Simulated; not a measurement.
A vibration from a frozen displacement in ScPd

Computed with DFT r2SCAN, scalar-relativistic, plane waves, PAW. The runs took a 500 eV cutoff, a Γ-centred 14×14×14 mesh and Gaussian smearing (0.15 eV). No spin polarisation. Energies are free energies at this smearing, counted from the undisturbed cell; pressure is positive in compression.

The starting cell (as given, not relaxed at this level; it stands at 1.2 GPa, and it needn't be the usual structure):

```xyz
2
Lattice="3.2830 0.0000 0.0000 0.0000 3.2830 0.0000 0.0000 0.0000 3.2830" Properties=species:S:1:pos:R:3 pbc="T T T"
Sc    1.6415    1.6415    1.6415
Pd    0.0000    0.0000    0.0000
```

Every Pd atom is moved by x along the Cartesian unit vector (-0.577, -0.577, -0.577); the cell and all other atoms stay fixed. The cell's volume is 35.38 Å³; the moved atoms weigh 106.420 u together and the others 44.956 u. Some rows repeat others by symmetry and weren't run.

```csv
x (Å),ΔE (meV/cell),total force on the moved atoms along the move (eV/Å),pressure (GPa)
-0.3000,156.94,1.1380,4.1259
-0.2625,117.72,0.9578,3.4258
-0.2250,84.95,0.7933,2.8302
-0.1875,58.10,0.6417,2.3344
-0.1500,36.72,0.5011,1.9343
-0.1125,20.46,0.3686,1.6265
-0.0750,9.03,0.2425,1.4083
-0.0375,2.25,0.1202,1.2779
0.0000,0.00,0.0000,1.2346
0.0375,2.25,-0.1202,1.2779
0.0750,9.03,-0.2425,1.4083
0.1125,20.46,-0.3686,1.6265
0.1500,36.72,-0.5011,1.9343
0.1875,58.10,-0.6417,2.3344
0.2250,84.95,-0.7933,2.8302
0.2625,117.72,-0.9578,3.4258
0.3000,156.94,-1.1380,4.1259
```

What frequency belongs to this motion?

The force constant is k = −dF/dx = 3.205 eV/Å², from the parabola through x = -0.0375, 0 and 0.0375. In every cell the moved atoms swing against the rest, so the mass is μ = m₁m₂/(m₁ + m₂) = 31.605 u, and ν̃ = 521.5 cm⁻¹ × √(|k|/μ) = 166 cm⁻¹, at this cell's pressure of 1.2 GPa. To first order in x, and within 1 %, the force on every atom lies along the move and, within each of the two groups, in proportion to the atom's mass, so this is itself a mode at the zone centre of this cell.

How far does the harmonic law reach?

At x = -0.300 Å, kx²/2 = 144.25 meV against the computed 156.94 meV (+8.8 %): the well stiffens in this direction at large amplitude.

The pressure changes with x². What does that say about the frequency under compression?

With E = k(V)x²/2, k ∝ V^(−2γ) and x scaling with the cell as V^(1/3), P − P0 = −∂E/∂V = (2γ − 2/3) ΔE/V. At x = 0.0750 Å, V(P − P0) = 35.38 × 0.17369 / 160.2 eV = 38.36 meV and ΔE = 9.03 meV, so γ = 1/3 + V(P − P0)/(2ΔE) = 2.46. This is the Grüneisen parameter of the motion under uniform scaling of the cell: shrinking the cell evenly by 1 % in volume raises the frequency by about 2.46 %.

In a metal these slopes depend on the k mesh and the smearing.

Run times: 9 of the runs behind this (r2SCAN single point; inputs of 2 atoms) took 8.9 to 35 s of wall time each (median 34 s), on one thread of Arm Neoverse V1. Launch command: `dft run input.yaml --threads 1 --pin off --max-ram 2560MiB --backend cpu --events-out ev --progress --plain --runs-dir out`. The hosts were shared with other jobs. The program was a development build.
